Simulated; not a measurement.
Mg₂Si (Fm-3m) from a database structure, relaxed with r2SCAN. The symmetry is Fm-3m (No. 225, cubic); a = 6.338 Å in the conventional setting, 21.22 Å³ an atom. Around Mg lie 4 Si at 2.74 Å; around Si lie 8 Mg at 2.74 Å.

The axes x, y and z are those of this cell:
```
Mg Si
1.0
     0.00000    3.16897    3.16897
     3.16897    0.00000    3.16897
     3.16897    3.16897    0.00000
Mg Si
2 1
Direct
  0.25000 0.25000 0.25000
  0.75000 0.75000 0.75000
  0.00000 0.00000 0.00000
```

Unstrained: With r2SCAN the valence top lies at Γ and the conduction bottom at X, 0.445 eV higher; the smallest vertical gap, at X, is 2.481 eV. The HSE06 gap is indirect, 0.562 eV (Γ to X), below the direct gap of 2.538 eV at Γ. Meshes: r2SCAN 8×8×8, HSE06 6×6×6. Strains are changes of length per length. After each strain the atoms were relaxed again with r2SCAN within the symmetry that the strain leaves, so tilts or polar shifts that break it weren't tested; points keep the names that they have in the unstrained zone. Spin-unpolarised throughout; all numbers are computed.

Question: One strain changed the r2SCAN stress by xx -3.73, yy -3.73, zz -3.73 GPa (compression positive) and the gap by +0.076 eV (r2SCAN), +0.072 eV (HSE06). Which kind of strain was it, and roughly how large?

Answer: Isotropic +2.51 % on every length. The pattern of the stress gives the kind; the size needs the stiffness, so it is an estimate.

Question: Apply uniaxial -2.92 % along z, other directions held. How far does the gap move, against the unstrained cell?

Answer: r2SCAN: the gap goes from 0.445 to 0.234 eV (-0.211 eV); with r2SCAN the top three valence levels at Γ, degenerate before, become 1+2 from the top over 133 meV. HSE06: the gap goes from 0.562 to 0.354 eV (-0.208 eV). The r2SCAN energy rises by 7.5 meV an atom.

The meshes of the hybrids are coarse, so their gaps aren't converged to the digits shown.

The splittings at Γ are without spin-orbit coupling, which regroups them where it is of like size or larger.

Wall time of the runs with 3 atoms in the input: r2SCAN single point (3 runs), 1.4 to 2.2 s each; HSE06 single point (3 runs), 23 to 30 s each. They ran on 4 threads of Arm Neoverse V1 or Intel Xeon Platinum 8488C (Sapphire Rapids). Launch command: `dft run input.yaml --threads 4 --pin off --max-ram 5529MiB --backend cpu --events-out ev --progress --plain --runs-dir out`. This isn't a like-for-like benchmark. The hosts were shared with other jobs. The program was a development build.
